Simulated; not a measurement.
A sound run on AlNi3 (Pm-3m), free moments (DFT, PBE, all-electron LAPW, scalar-relativistic):

```yaml
crystal:
  lattice:
    - [3.5230547267, 0.0, 0.0]
    - [0.0, 3.5230547267, 0.0]
    - [0.0, 0.0, 3.5230547267]
  atoms:
    - { symbol: Al, position: [0.0, 0.0, 0.0] }
    - { symbol: Ni, position: [0.0, 0.5, 0.5], spin: 1.5 }
    - { symbol: Ni, position: [0.5, 0.0, 0.5], spin: 1.5 }
    - { symbol: Ni, position: [0.5, 0.5, 0.0], spin: 1.5 }
magnetization:
  spin_polarized: true
kpoints:
  mp_grid: { grid: [10, 10, 10] }
scf:
  occupations: { method: fermi_dirac, width: 0.03 }
hamiltonian:
  xc: pbe
  pseudopotentials: { kind: all_electron, lapw: { basis_error: 0.001 } }
output:
  forces: true
  stress: true
  eigenvalues: false
  populations: true
```

It converged in 11 iterations. Site moments (μB): Al1 -0.03, Ni2 0.27, Ni3 0.27, Ni4 0.27. Cell moment 0.73 μB. Pressure 7.25 GPa.

The input is then changed, output keys apart:

```diff
-  mp_grid: { grid: [10, 10, 10] }
+  mp_grid: { grid: [12, 12, 12] }
```

Question: How does the run end?

Answer: Self-consistency was reached. Free energy -130757.7986 eV against -130757.7979 eV, cell moment 0.74 μB, pressure 7.25 GPa. The change did no harm here: the energy is that of the sound run to 1 meV per atom.
```
settings of this run that can trade accuracy for cost: output.eigenvalues: false. Do not mix this run's numbers with those of runs without the same settings; the input reference describes each key
Al: projections on atomic orbitals take those of the free atom 1s2 2s2 2p6 3s2 3p1, of charge +0.00 (hamiltonian.pseudopotentials.projection_atoms)
Ni: projections on atomic orbitals take those of the free atom 1s2 2s2 2p6 3s2 3p6 3d8 4s2, of charge +0.00 (hamiltonian.pseudopotentials.projection_atoms)
LAPW: plane waves up to 9.014 Å⁻¹, error target 1.0e-3 eV per atom; small_component_spin mean_spin; Al in spheres of 1.246 Å, 11 of its electrons in bands, Dirac shells []; Ni in spheres of 1.246 Å, 18 of its electrons in bands, Dirac shells [] (how accurate: hamiltonian.pseudopotentials.lapw.basis_error, Limitations)
Engine: dft
Pseudopotentials: kind: all_electron
Pseudopotential: Al, LAPW, valence charge 11, lapw/all_electron/scalar/gaussian/Al, Koelling and Harmon's equation, gaussian nucleus
Pseudopotential: Ni, LAPW, valence charge 18, lapw/all_electron/scalar/gaussian/Ni, Koelling and Harmon's equation, gaussian nucleus
Functional definition: PBE
  parameter kappa = 0.804
  parameter beta = 0.06672455060314922
  exchange = pbe_x(kappa = kappa, mu = beta*pi^2/3)
  correlation = pbe_c(beta = beta)
Crystal: 4 atoms, lattice volume = 43.728 Å³
Basis set: ecut = 309.5406251821732 eV, 515 PW (Γ), exchange–correlation at level 2
Bands: 42, of which v1, the nominal top of the filled ones, is band 33 counted from 1 (32 counted from 0)
Symmetry: 48 space group operations
Space group: Pm-3m (ITA 221), of the structure as read, at distance tolerance 3.5e-5 Å
Magnetic group: BNS 221.92 (UNI 1594), of the structure as read, at distance tolerance 3.5e-5 Å
k-points: 84 of 1728
Non-local potential: Al, projectors of the file, none
[...]
  Basis errors (estimates in eV, not in F): energy 1.7e-4 per atom: plane waves 1.3e-4 (9.7e-5 summed), levels above the bands 2.7e-173, relativity 8.0e-9, radial functions 3.8e-5, core shells 1.1e-9; eigenvalues (radial functions only) 1.1e-6; not estimated: angular momenta, meshes, grids; target (lapw.basis_error) 1.0e-3; muffin-tin radii Al 1.246 Å, Ni 1.246 Å
--- Forces (eV/Å), atoms counted from 1 ---
  atom   1  Al    -0.00000000    -0.00000000     0.00000000
  atom   2  Ni     0.00000000    -0.00000000     0.00000000
  atom   3  Ni     0.00000000    -0.00000000     0.00000000
  atom   4  Ni    -0.00000000     0.00000000     0.00000000
  max |Σ_I F_I| component: 8.46e-31 eV/Å
--- Stress (GPa, compression-positive) ---
        7.251060      -0.000000       0.000000
       -0.000000       7.251060       0.000000
        0.000000       0.000000       7.251060
  P = ⅓ Tr σ = 7.2511 GPa (72.511 kbar)
--- Löwdin populations: 4 sites ---
  site symbol       q [e]    m [muB]
     0     Al     13.6958    -0.0470
     1     Ni     27.5779     0.2712
     2     Ni     27.5779     0.2712
     3     Ni     27.5779     0.2712
  spilling = 0.005880 (of n_electrons = 97.000000)
settings of this run that can trade accuracy for cost: output.eigenvalues: false. Do not mix this run's numbers with those of runs without the same settings; the input reference describes each key
```

Of two timed runs behind this (inputs of 4 atoms), the shorter took 62 s of wall time and the longer 1.9 min, on 2 threads of Intel Xeon Platinum 8375C (Ice Lake). Launch command: `dft run input.yaml --threads 2 --pin off --max-ram 6144MiB --backend cpu --events-out ev --progress --plain --runs-dir out`. The hosts were shared, so the times are rough. The program was a development build.
